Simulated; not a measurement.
# TiB (Pnma): further runs

One crystal, TiB, is run at these levels: PBEsol; tasks: relaxation of cell and atoms.

Everything below comes from runs of the program. Logs are shortened: lines on timing, memory, paths and dates and some standing lists are left out, and cuts for length are marked.

**1. The crystal as given**

The structure is orthorhombic, space group Pnma (No. 62). Conventional cell: a = 6.120 Å, b = 3.060 Å, c = 4.560 Å, α = 90.00°, β = 90.00°, γ = 90.00°. Ti (site symmetry m) is surrounded by 7 B at 2.34 to 2.54 Å. B (site symmetry m) has 2 B at 1.83 Å as nearest neighbours.

**2. Relaxation of cell and atoms, PBEsol**

Contents of input.yaml:

```yaml
crystal:
  lattice:
    - [6.12, 0.0, 0.0]
    - [0.0, 3.06, 0.0]
    - [0.0, 0.0, 4.56]
  atoms:
    - { symbol: Ti, position: [0.677, 0.25, 0.377] }
    - { symbol: Ti, position: [0.323, 0.75, 0.623] }
    - { symbol: Ti, position: [0.823, 0.75, 0.877] }
    - { symbol: Ti, position: [0.177, 0.25, 0.123] }
    - { symbol: B, position: [0.529, 0.25, 0.897] }
    - { symbol: B, position: [0.471, 0.75, 0.103] }
    - { symbol: B, position: [0.971, 0.75, 0.397] }
    - { symbol: B, position: [0.029, 0.25, 0.603] }
hamiltonian:
  xc: pbesol
  pseudopotentials: { kind: paw }
kpoints:
  mp_grid: { grid: [5, 9, 6] }
scf:
  occupations: { method: fermi_dirac, width: 0.05 }
output:
  forces: true
  stress: true
  eigenvalues: true
  write_density: true
  write_potential: true
  elf: true
  volumetric_format: npy
relax:
  f_tol: 0.01
  max_steps: 40
  cell: { stress_tol: 0.05 }
```

Potentials or basis: built-in PAW.

Started as:

```
dft run input.yaml --threads 4 --pin off --max-ram 11264MiB --backend cpu --events-out ev --progress --plain --runs-dir out
```

Standard output:

```text
Warning: RAYON_NUM_THREADS=4 ignored (pool sized by the plan → 4); use --threads N
Engine: dft, aarch64-unknown-linux-gnu
Pseudopotentials: kind: paw
Pseudopotential: Ti, paw, valence charge 12, recommended cutoff 420 eV (normal), Ti.paw
Pseudopotential: B, paw, valence charge 3, recommended cutoff 420 eV (normal), B.paw
Functional definition: PBEsol
  exchange = pbesol_x
  correlation = pbesol_c
Crystal: 8 atoms, lattice volume = 85.396 Å³
Basis set: ecut = 420 eV, 1657 PW (Γ), exchange–correlation on 90×48×64 points (8 copies of the dense FFT grid, shifted against one another)
Bands: 38, of which v1, the nominal top of the filled ones, is band 30 counted from 1 (29 counted from 0)
Symmetry: 8 space group operations
Space group: Pnma (ITA 62), of the structure as read, at distance tolerance 4.4e-5 Å
k-points: 60 of 270
Non-local potential: Ti, projectors of the file, l = 0: 3, l = 1: 2, l = 2: 3, l = 3: 1
Non-local potential: B, projectors of the file, l = 0: 2, l = 1: 2, l = 2: 1
PAW form: soft (Blöchl's): semilocal exchange-correlation on the pseudo side does not see the compensation charge
PAW frozen core: Ti, regenerated for the run's functional, and the local potential with it (the file was generated under x = pbe(κ = 0.804, μ = 0.2195149727645171), c = pbe(β = 0.06672455060314922))
PAW frozen core: B, regenerated for the run's functional, and the local potential with it (the file was generated under x = pbe(κ = 0.804, μ = 0.2195149727645171), c = pbe(β = 0.06672455060314922))
PAW one-centre angular grid: Ti, 590 points (default); XC on 64 Gauss nodes
PAW one-centre angular grid: B, 110 points (default); XC on 64 Gauss nodes
Initial density: superposition of atomic densities (neutral atoms: chi_scale 0, normalization atom), corrected by the library's trained network
Initial wavefunctions: pseudopotential atomic-orbital guess
Functional: x = pbesol(κ = 0.804, μ = 0.12345679012345678), c = pbesol(β = 0.046)
SCF iter   1: F=—  HF=-10513.368691 eV  |F-HF|=—  |Δ(HF+E_count)|=         —  Δρ=5.53e-3  dr2=3.08e-2  ethr=1.77e-3  ⟨swp⟩=4.4  Hψ=8825  notcnv=0  defer=19
preconditioner: auto → Kerker (q_TF=auto, 2.572 Å⁻¹)  [metal: Δε(μ)=0.003 eV  Ē_g=5.415 eV  σ=0.050 eV  W_gap=0.01  n_scr=24 (ndim 8)  ℏωp=21.3 eV  f_vac=0.000  D(μ)=4.23/eV (n_scr^D=42)]
SCF iter   2: F=—  HF=-10513.360692 eV  |F-HF|=—  |Δ(HF+E_count)|=   8.00e-3  Δρ=3.08e-3  dr2=1.04e-2  ethr=5.13e-5  ⟨swp⟩=2.0  Hψ=3106  notcnv=0  defer=92
SCF iter   3: F=—  HF=-10513.357705 eV  |F-HF|=—  |Δ(HF+E_count)|=   2.99e-3  Δρ=2.72e-4  dr2=6.26e-5  ethr=1.73e-5  ⟨swp⟩=2.0  Hψ=3044  notcnv=0  defer=92
SCF iter   4: F=—  HF=-10513.357655 eV  |F-HF|=—  |Δ(HF+E_count)|=   5.09e-5  Δρ=7.92e-5  dr2=6.39e-6  ethr=1.04e-7  ⟨swp⟩=2.9  Hψ=4156  notcnv=0  defer=92
SCF iter   5: F=—  HF=-10513.357653 eV  |F-HF|=—  |Δ(HF+E_count)|=   1.57e-6  Δρ=2.19e-5  dr2=4.75e-7  ethr=1.07e-8  ⟨swp⟩=2.4  Hψ=3606  notcnv=0  defer=92
SCF iter   6: F=-10513.357653 eV  HF=-10513.357653 eV  |F-HF|=7.26e-9  |Δ(HF+E_count)|=   1.42e-7  Δρ=4.36e-6  dr2=1.21e-8  ethr=1.67e-10  ⟨swp⟩=11.5  Hψ=13824  notcnv=0
SCF 1 converged in 6 iterations: F = -10513.357653 eV  dr2 = 1.21e-8
relax step   1: F+E_penalty+E_count = -10513.35765284 eV  Δ(F+E_penalty+E_count) = +0.000e0 eV  max|allowed force component| = 2.538e-1 eV/Å  Δτ_max = 0.0000 Å  P = -5.731 GPa  Ω = 85.396 Å³  (6 SCF iters, dr2 threshold 1.00e-7 eV, accepted)
Crystal: 8 atoms, lattice volume = 82.800 Å³
Basis set: ecut = 420 eV, 1633 PW (Γ), exchange–correlation on 90×48×64 points (8 copies of the dense FFT grid, shifted against one another)
Initial density: handed on by an earlier stage of this run
Initial wavefunctions: those handed on with the density
iter 1 solved again at ethr=6.31e-5 eV; its pass at ethr=3.10e-3 eV (dr2=3.78e-2 eV) is discarded
SCF iter   1: F=—  HF=-10513.409842 eV  |F-HF|=—  |Δ(HF+E_count)|=         —  Δρ=5.10e-3  dr2=3.82e-2  ethr=6.31e-5  ⟨swp⟩=1.2  Hψ=11812  notcnv=0
preconditioner: auto → Kerker (q_TF=auto, 2.586 Å⁻¹)  [metal: Δε(μ)=0.014 eV  Ē_g=5.602 eV  σ=0.050 eV  W_gap=0.07  n_scr=24 (ndim 8)  ℏωp=21.6 eV  f_vac=0.000  D(μ)=4.04/eV (n_scr^D=38)]
SCF iter   2: F=—  HF=-10513.402281 eV  |F-HF|=—  |Δ(HF+E_count)|=   7.56e-3  Δρ=1.97e-3  dr2=5.61e-3  ethr=6.31e-5  ⟨swp⟩=2.0  Hψ=3384  notcnv=0
SCF iter   3: F=—  HF=-10513.401081 eV  |F-HF|=—  |Δ(HF+E_count)|=   1.20e-3  Δρ=4.93e-4  dr2=2.45e-4  ethr=9.36e-6  ⟨swp⟩=2.0  Hψ=3043  notcnv=0
SCF iter   4: F=—  HF=-10513.401016 eV  |F-HF|=—  |Δ(HF+E_count)|=   6.49e-5  Δρ=1.05e-4  dr2=6.97e-6  ethr=4.09e-7  ⟨swp⟩=2.0  Hψ=3113  notcnv=0
iter 5 did not close the SCF: its close was put off for the readings that it lacked (scf_convergence_deferred on its scf_iter line)
SCF iter   5: F=-10513.401014 eV  HF=-10513.401014 eV  |F-HF|=1.52e-7  |Δ(HF+E_count)|=   1.83e-6  Δρ=1.78e-5  dr2=2.82e-7  ethr=1.16e-8  ⟨swp⟩=2.2  Hψ=3216  notcnv=0
SCF iter   6: F=-10513.401014 eV  HF=-10513.401014 eV  |F-HF|=4.17e-9  |Δ(HF+E_count)|=   8.46e-9  Δρ=3.25e-6  dr2=6.02e-9  ethr=4.70e-10  ⟨swp⟩=5.8  Hψ=13136  notcnv=0
SCF 2 converged in 6 iterations: F = -10513.401014 eV  dr2 = 6.02e-9
relax step   2: F+E_penalty+E_count = -10513.40101409 eV  Δ(F+E_penalty+E_count) = -4.336e-2 eV  max|allowed force component| = 1.619e-1 eV/Å  Δτ_max = 0.0102 Å  P = +0.737 GPa  Ω = 82.800 Å³  energy of the carried Pulay correction = +1.840e-3 eV  (6 SCF iters, dr2 threshold 8.00e-7 eV, accepted)
Crystal: 8 atoms, lattice volume = 83.137 Å³
Basis set: ecut = 420 eV, 1625 PW (Γ), exchange–correlation on 90×48×64 points (8 copies of the dense FFT grid, shifted against one another)
[... 53 lines left out ...]
preconditioner: auto → Kerker (q_TF=auto, 2.584 Å⁻¹)  [metal: Δε(μ)=0.003 eV  Ē_g=5.537 eV  σ=0.050 eV  W_gap=0.02  n_scr=24 (ndim 8)  ℏωp=21.5 eV  f_vac=0.000  D(μ)=4.13/eV (n_scr^D=42)]
SCF iter   2: F=—  HF=-10513.406708 eV  |F-HF|=—  |Δ(HF+E_count)|=   3.79e-5  Δρ=2.44e-5  dr2=5.93e-8  ethr=3.66e-10  ⟨swp⟩=1.8  Hψ=2586  notcnv=0
SCF iter   3: F=—  HF=-10513.406708 eV  |F-HF|=—  |Δ(HF+E_count)|=   1.23e-7  Δρ=1.23e-6  dr2=4.38e-10  ethr=9.88e-11  ⟨swp⟩=2.0  Hψ=2871  notcnv=0
SCF iter   4: F=—  HF=-10513.406708 eV  |F-HF|=—  |Δ(HF+E_count)|=  6.18e-11  Δρ=2.89e-7  dr2=8.10e-11  ethr=1.00e-12  ⟨swp⟩=2.4  Hψ=4114  notcnv=0
iter 5 did not close the SCF: its close was put off for the readings that it lacked (scf_convergence_deferred on its scf_iter line)
SCF iter   5: F=-10513.406708 eV  HF=-10513.406708 eV  |F-HF|=3.64e-12  |Δ(HF+E_count)|=  1.82e-11  Δρ=3.22e-8  dr2=9.33e-13  ethr=1.00e-12  ⟨swp⟩=1.0  Hψ=2280  notcnv=0
iter 6 did not close the SCF: its close was put off for the readings that it lacked (scf_convergence_deferred on its scf_iter line)
SCF iter   6: F=-10513.406708 eV  HF=-10513.406708 eV  |F-HF|=5.46e-12  |Δ(HF+E_count)|=  3.64e-12  Δρ=7.22e-9  dr2=4.02e-14  ethr=1.00e-12  ⟨swp⟩=1.0  Hψ=2280  notcnv=0
iter 7 did not close the SCF: its close was put off for the readings that it lacked (scf_convergence_deferred on its scf_iter line)
SCF iter   7: F=-10513.406708 eV  HF=-10513.406708 eV  |F-HF|=3.64e-12  |Δ(HF+E_count)|=  3.64e-12  Δρ=3.33e-9  dr2=1.06e-14  ethr=1.00e-12  ⟨swp⟩=1.0  Hψ=2280  notcnv=0
iter 8 did not close the SCF: its close was put off for the readings that it lacked (scf_convergence_deferred on its scf_iter line)
SCF iter   8: F=-10513.406708 eV  HF=-10513.406708 eV  |F-HF|=1.82e-12  |Δ(HF+E_count)|=    0.00e0  Δρ=7.01e-10  dr2=3.33e-16  ethr=1.00e-12  ⟨swp⟩=1.0  Hψ=2280  notcnv=0
SCF iter   9: F=-10513.406708 eV  HF=-10513.406708 eV  |F-HF|=1.82e-12  |Δ(HF+E_count)|=    0.00e0  Δρ=1.03e-10  dr2=8.45e-18  ethr=1.00e-12  ⟨swp⟩=1.7  Hψ=4977  notcnv=0
SCF 7 converged in 9 iterations: F = -10513.406708 eV  dr2 = 8.45e-18
relax step   7: F+E_penalty+E_count = -10513.40670806 eV  Δ(F+E_penalty+E_count) = +1.432e-3 eV  max|allowed force component| = 1.782e-4 eV/Å  Δτ_max = 0.0000 Å  P = -0.019 GPa  Ω = 83.195 Å³  stress off target by 2.01e-2 GPa  SCF on the basis re-selected at this cell (its energy is not comparable with the rows above)  (9 SCF iters)
basis re-selected at this cell: Δ(F+E_penalty+E_count) = +1.432e-3 eV, ΔP = -0.019 GPa vs the last step (what re-selecting the basis moved, of the pressure what is left beyond the Pulay correction that the steps carried, after the strain that the cell walked since its last selection, with what the two solves' SCF thresholds leave and, on support functions, any second-order correction that the steps lacked; it is no measure of the basis error at this ecutwfc). This SCF's stress stands 2.01e-2 GPa from its target on what of the cell is left free (relax.cell.stress_tol is 5.00e-2 GPa) and its largest allowed force component is 1.78e-4 eV/Å (relax.f_tol is 1.00e-2 eV/Å): within both
SCF converged after 9 iterations
Free energy (F): -10513.406708 eV
Harris-Foulkes:  -10513.406708 eV  (|F-HF|=1.82e-12)
Internal energy: -10513.372854 eV  (E = F + TS)
E sigma→0 (E₀):  -10513.389781 eV
Entropy (-TS):   -0.033854 eV (-4.232 meV/atom)
Fermi energy:    14.117903 eV
--- Per-component energies (eV) ---
  E_band       = -471.130176
  E_kinetic    = 1293.288773
  E_local      = -3107.441022  (includes V_loc(G=0)·N_el)
  E_nonlocal   = 76.250389
  E_hartree    = 1302.499744
  E_xc         = -522.235911
  E_vxc        = -648.413679  (∫ρ·V_xc dr)
  E_paw        = -4390.059108  (= ΣΔE_a)
  E_vpaw       = -689.814579  (= ΣTr[D̂ρ^β])
  E_aug_tail   = 0.000455  (compensation charges beyond the density's cutoff)
  E_ewald      = -5166.292555
  E_core_change = 0.616381  (= ΣΔE_core)
  E_smearing   = -0.033854  (= −TS)
  E_closure    = -0.000000  (closes the sum)
  Σ components = -10513.406708   (vs F -10513.406708, Δ=0.00e0)
--- Forces (eV/Å), atoms counted from 1 ---
  atom   1  Ti     0.00007958     0.00000000     0.00013855
  atom   2  Ti    -0.00007958    -0.00000000    -0.00013855
  atom   3  Ti    -0.00007958    -0.00000000     0.00013855
  atom   4  Ti     0.00007958     0.00000000    -0.00013855
  atom   5  B     -0.00005927     0.00000000    -0.00017824
  atom   6  B      0.00005927     0.00000000     0.00017824
  atom   7  B      0.00005927     0.00000000    -0.00017824
  atom   8  B     -0.00005927     0.00000000     0.00017824
  max |Σ_I F_I| component: 4.34e-18 eV/Å
--- Stress (GPa, compression-positive) ---
       -0.019235       0.000000       0.000000
        0.000000      -0.018713       0.000000
        0.000000       0.000000      -0.020072
  P = ⅓ Tr σ = -0.0193 GPa (-0.193 kbar)
--- Band table (eV; the first three rows and the last of 60) ---
  k-point 0: bands = ["-41.8306", "-41.7652", "-41.7144", "-41.6741", "-18.4384", "-18.4273", "-18.3731", "-18.2373", "-18.1612", "-18.1178", "-18.0139", "-17.9957", "-17.9305", "-17.9102", "-17.8643", "-17.8564", "3.0942", "4.8526", "8.7296", "9.1547", "10.4193", "11.3360", "11.5616", "11.6317", "12.1791", "12.7960", "13.1432", "13.4837", "14.7579", "14.9412", "15.0727", "15.3836", "15.6552", "15.8022", "15.8216", "16.1532", "16.3264", "16.5618"]
  k-point 1: bands = ["-41.8230", "-41.7590", "-41.7224", "-41.6800", "-18.4736", "-18.3861", "-18.3131", "-18.2865", "-18.1373", "-18.1053", "-18.0035", "-17.9927", "-17.9450", "-17.9430", "-17.8777", "-17.8672", "3.2493", "4.7944", "8.9043", "9.1128", "9.8813", "11.2238", "11.6388", "11.9352", "12.3619", "12.8887", "12.8887", "13.4289", "14.4084", "15.0779", "15.2895", "15.3941", "15.6635", "15.9787", "15.9893", "16.0835", "16.4446", "16.5569"]
  k-point 2: bands = ["-41.8021", "-41.7441", "-41.7421", "-41.6964", "-18.4770", "-18.3668", "-18.3073", "-18.2082", "-18.1359", "-18.0711", "-18.0241", "-17.9833", "-17.9774", "-17.9750", "-17.9186", "-17.8964", "3.6612", "4.5826", "8.9493", "9.0434", "9.6790", "10.7988", "11.7220", "12.3956", "12.4772", "12.6617", "12.8991", "13.4417", "13.8150", "14.7837", "15.3629", "15.9119", "15.9443", "16.0817", "16.2284", "16.5452", "16.5581", "16.6214"]
  k-point 59: bands = ["-41.7252", "-41.7252", "-41.7153", "-41.7153", "-18.4469", "-18.4469", "-18.4129", "-18.4129", "-18.1789", "-18.1789", "-18.1055", "-18.1055", "-17.9726", "-17.9726", "-17.9402", "-17.9402", "6.2228", "6.2228", "7.2980", "7.2980", "10.6500", "10.6500", "11.4346", "11.4346", "12.3225", "12.3225", "12.6714", "12.6714", "13.6191", "13.6191", "13.8405", "13.8405", "16.2989", "16.2989", "16.8322", "16.8322", "17.6694", "17.6694"]
--- Relaxed structure (6 steps of the walk, 6 accepted, 1 SCFs on fresh bases) ---
  F+E_penalty+E_count = -10513.40670806 eV   max|allowed force component| = 1.782e-4 eV/Å   (the final SCF, on the basis selected at the relaxed cell)
  cell:  # Å, volume = 83.1953 Å³
    - [6.05624557879877, 0.0, 0.0]
    - [0.0, 3.034385657381852, 0.0]
    - [0.0, 0.0, 4.527144328189388]
  atoms:
    - { symbol: Ti, position: [0.6773146968741394, 0.24999999999999997, 0.3778276523157551] }
    - { symbol: Ti, position: [0.32268530312586086, 0.7499999999999999, 0.6221723476842446] }
    - { symbol: Ti, position: [0.8226853031258607, 0.7499999999999999, 0.8778276523157553] }
    - { symbol: Ti, position: [0.17731469687413917, 0.24999999999999997, 0.12217234768424468] }
    - { symbol: B, position: [0.5302407322864293, 0.24999999999999997, 0.9000855000821979] }
    - { symbol: B, position: [0.4697592677135707, 0.7499999999999999, 0.09991449991780174] }
    - { symbol: B, position: [0.9697592677135708, 0.7499999999999999, 0.4000855000821982] }
    - { symbol: B, position: [0.03024073228642936, 0.24999999999999997, 0.5999144999178015] }
```

Run time: 23 s. Hardware: 4 threads of Arm Neoverse V2, shared host; peak memory 0.52 GiB.

Results:

| Quantity | Value |
| --- | --- |
| Free energy | -10513.4067 eV |
| Relaxed volume | 10.40 Å³/atom |
| Relaxed cell | a = 6.056 Å, b = 3.034 Å, c = 4.527 Å, α = 90.00°, β = 90.00°, γ = 90.00° |
| Space group after relaxing (to 0.05 Å) | Pnma (No. 62) |
| Energy gained by relaxing | 6.1 meV/atom |
| Ionic steps | 7 |
| Pressure after relaxing | 0.0 GPa |
| Band gap on the k mesh | none (metal or under the smearing width) |

The path:
```
step  energy change (eV)  largest force (eV/Å)  volume (Å³)
   1              0.0000                0.2598        85.40
   2             -0.0434                0.1619        82.80
   3             -0.0492                0.0969        83.14
   4             -0.0493                0.0593        83.22
   5             -0.0505                0.0038        83.18
   6             -0.0505                0.0002        83.20
   7             -0.0491                0.0002        83.20
```

Final structure:
```
CELL_PARAMETERS angstrom
6.05625 0.00000 0.00000
0.00000 3.03439 0.00000
0.00000 0.00000 4.52714
ATOMIC_POSITIONS crystal
Ti 0.67731 0.25000 0.37783
Ti 0.32269 0.75000 0.62217
Ti 0.82269 0.75000 0.87783
Ti 0.17731 0.25000 0.12217
B 0.53024 0.25000 0.90009
B 0.46976 0.75000 0.09991
B 0.96976 0.75000 0.40009
B 0.03024 0.25000 0.59991
```

Caveat: the plane-wave basis is chosen anew once the cell has moved, so the energies of steps on either side of that aren't comparable; the PAW data sets come from PBE, with cores solved anew for the run's functional, which leaves a small shift of forces and pressure.

**3. Relaxation of cell and atoms, PBEsol, target pressure 2 GPa, at which the enthalpy is minimised**

input.yaml: that of step 2 with these lines changed.

```diff
@@ -25,6 +25,2 @@
   eigenvalues: true
-  write_density: true
-  write_potential: true
-  elf: true
-  volumetric_format: npy
 relax:
@@ -32,2 +28,2 @@
   max_steps: 40
-  cell: { stress_tol: 0.05 }
+  cell: { stress_tol: 0.05, p_target: 2.0 }
```

Potentials or basis: built-in PAW.

Started as:

```
dft run input.yaml --threads 4 --pin off --max-ram 11264MiB --backend cpu --events-out ev --progress --plain --runs-dir out
```

Run time: 21 s. Hardware: 4 threads of Arm Neoverse V2, shared host; peak memory 0.52 GiB.

Results (log left out):

| Property | Result |
| --- | --- |
| Free energy | -10513.4022 eV |
| Relaxed volume | 10.31 Å³/atom |
| Relaxed cell | a = 6.038 Å, b = 3.026 Å, c = 4.512 Å, α = 90.00°, β = 90.00°, γ = 90.00° |
| Space group after relaxing (to 0.05 Å) | Pnma (No. 62) |
| Energy change on relaxing (the enthalpy is what falls) | -5.6 meV/atom |
| Ionic steps | 6 |
| Pressure after relaxing | 2.0 GPa |
| Band gap on the k mesh | none (metal or under the smearing width) |

Step by step:
| step | energy change (eV) | largest force (eV/Å) | volume (Å³) |
| --- | --- | --- | --- |
| 1 | 0.0000 | 0.2598 | 85.40 |
| 2 | -0.0271 | 0.1822 | 81.83 |
| 3 | -0.0445 | 0.1141 | 82.44 |
| 4 | -0.0460 | 0.0213 | 82.43 |
| 5 | -0.0464 | 0.0014 | 82.45 |
| 6 | -0.0446 | 0.0014 | 82.45 |

Final structure:
```
CELL_PARAMETERS angstrom
6.03800 0.00000 0.00000
0.00000 3.02622 0.00000
0.00000 0.00000 4.51242
ATOMIC_POSITIONS crystal
Ti 0.67721 0.25000 0.37805
Ti 0.32279 0.75000 0.62195
Ti 0.82279 0.75000 0.87805
Ti 0.17721 0.25000 0.12195
B 0.53034 0.25000 0.89979
B 0.46966 0.75000 0.10021
B 0.96966 0.75000 0.39979
B 0.03034 0.25000 0.60021
```

Levels at points of the mesh, in eV from the Fermi level:
| k point | band 28 | band 29 | band 30 | band 31 | band 32 | band 33 |
| --- | --- | --- | --- | --- | --- | --- |
| (0.00, 0.00, 0.00) | -0.63 | 0.65 | 0.83 | 0.96 | 1.28 | 1.55 |
| (0.00, 0.00, -0.50) | -0.91 | -0.07 | -0.07 | 1.67 | 1.67 | 2.16 |

Caveat: the plane-wave basis is chosen anew once the cell has moved, so the energies of steps on either side of that aren't comparable; the PAW data sets come from PBE, with cores solved anew for the run's functional, which leaves a small shift of forces and pressure.

(Part 1 of 2 ends here.)
